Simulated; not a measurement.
The system is CaCo2As2.

```
As Co Ca
1.0
    -2.00436    2.00436    5.04701
     2.00436   -2.00436    5.04701
     2.00436    2.00436   -5.04701
As Co Ca
2 2 1
Direct
  0.63652 0.63652 0.00000
  0.36348 0.36348 0.00000
  0.25000 0.75000 0.50000
  0.75000 0.25000 0.50000
  0.00000 0.00000 0.00000
```

The cell is a database's computed one.

Base run:

| Quantity | Value |
| --- | --- |
| Program | unnamed code |
| Functional | PBE |
| Potentials or basis | built-in PAW |
| Cutoff | 420 eV (not typed: the program's choice for these potentials) |
| k mesh | 9 × 9 × 9 |
| Occupations | fermi-dirac, width 0.05 eV |
| Spin | no spin polarisation |

Its results: band gap on the k mesh none (metal or under the smearing width); pressure 2.0 GPa; largest force 0.326 eV/Å.

**Question.** The run is repeated on the same cell with these changes: spin from no spin polarisation to collinear spin, antiferromagnetic start. What comes out?

**Answer.** Band gap on the k mesh none (metal or under the smearing width); pressure 2.5 GPa; net moment -1.35 μB per cell; site moments As -0.01; Co -0.66; Ca -0.01 μB; largest force 0.374 eV/Å.

Caveats: the starting moments weren't kept (some runs).

Timing: of two timed runs behind this (PBE single point; inputs of 5 atoms), the shorter took 7.8 s of wall time and the longer 57 s, on 2 threads of Arm Neoverse V1. Launch command: `dft run input.yaml --threads 2 --pin off --max-ram 5632MiB --backend cpu --events-out ev --progress --plain --runs-dir out`. The hosts were shared, so the times are rough. The program was a development build.
